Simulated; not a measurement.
## Sb: energy above lowest point and pressure against volume scale

All results are calculated. Free energy against uniform scaling of the volume at fixed shape and fractions; periodic cell, basis, potentials, k mesh and filling as listed.

The cell before it is scaled or strained (space group P6_3/mmc, No. 194):
```
Sb
1.0
      3.3300     0.0000     0.0000
     -1.6650     2.8839     0.0000
      0.0000     0.0000     5.2300
Sb
2
Direct
  0.33333 0.66667 0.25000
  0.66667 0.33333 0.75000
```

Settings of every row: functional PBE; dispersion none; potentials PAW; wave cutoff 500 eV; density cutoff 2000 eV; k mesh 10x10x6; k shift 0x0x0; occupations gaussian; smearing width 0.15 eV; spin none; SCF threshold exponent -9.

Limits: coarse k mesh, up to 40 meV an atom off; minimum outside the range; stress loosely converged.

| row | volume scale | V (Å³/atom) | energy above lowest point (meV/atom) | pressure (GPa) |
| --- | --- | --- | --- | --- |
| 1 | 0.94 | 23.606 | 128.7 | 12.67 |
| 2 | 0.96 | 24.108 | 92.6 | 10.43 |
| 3 | 0.98 | 24.611 | 63.1 | 8.41 |
| 4 | 1 | 25.113 | 39.6 | 6.58 |
| 5 | 1.02 | 25.615 | 21.6 | 4.93 |
| 6 | 1.04 | 26.117 | ? | ? |
| 7 | 1.06 | 26.62 | 0 | 2.07 |

Question: what energy above lowest point and pressure should row 6 give?

Worked fit of energy above lowest point. Take u = (V_r/V)^(2/3) − 1 with V_r = 24.862 Å³ an atom, which is twice the finite (Eulerian) strain; such expansions in the strain, on which the Birch-Murnaghan equation of state is built, carry the rest volume and the bulk modulus. The shown rows have u = 0.03516, 0.02074, 0.00679, -0.00667, -0.0197, -0.04453. Least squares give energy above lowest point = 50.63 + 1742.3 × u + 13593 × u² meV/atom; a straight line predicts inner rows, each left out in turn, worse (root mean square 8.5 against 0.021 meV/atom). All shown rows lie on it to the printed digit. The withheld row has u = -0.0323, so the fit gives 50.63 + 1742.3 × (-0.0323) + 13593 × (-0.0323)² = 8.5 meV/atom.

The calculation gave 8.6 meV/atom. The fit lies 0.1 meV/atom (1.2 % of the value, 0.078 % of the column's range) below it, one unit of the last digit.

Worked fit of pressure. Take u = (V_r/V)^(2/3) − 1 with V_r = 24.862 Å³ an atom, which is twice the finite (Eulerian) strain; such expansions in the strain, on which the Birch-Murnaghan equation of state is built, carry the rest volume and the bulk modulus. The shown rows have u = 0.03516, 0.02074, 0.00679, -0.00667, -0.0197, -0.04453. Least squares give pressure = 7.472 + 135.55 × u + 336.5 × u² + 370 × u³ GPa; a parabola predicts inner rows, each left out in turn, worse (root mean square 0.0077 against 0.0035 GPa). All shown rows lie on it to the printed digit. The withheld row has u = -0.0323, so the fit gives 7.472 + 135.55 × (-0.0323) + 336.5 × (-0.0323)² + 370 × (-0.0323)³ = 3.43 GPa.

The calculation gave 3.43 GPa. The fit meets it to the printed digit.

Time and hardware: 7 timed runs behind this (inputs of 2 atoms) needed 1.7 to 2 s of wall time each (median 1.8 s), on one thread of Intel Xeon at 2.3 GHz. The hosts were shared with other jobs. The program was a development build.
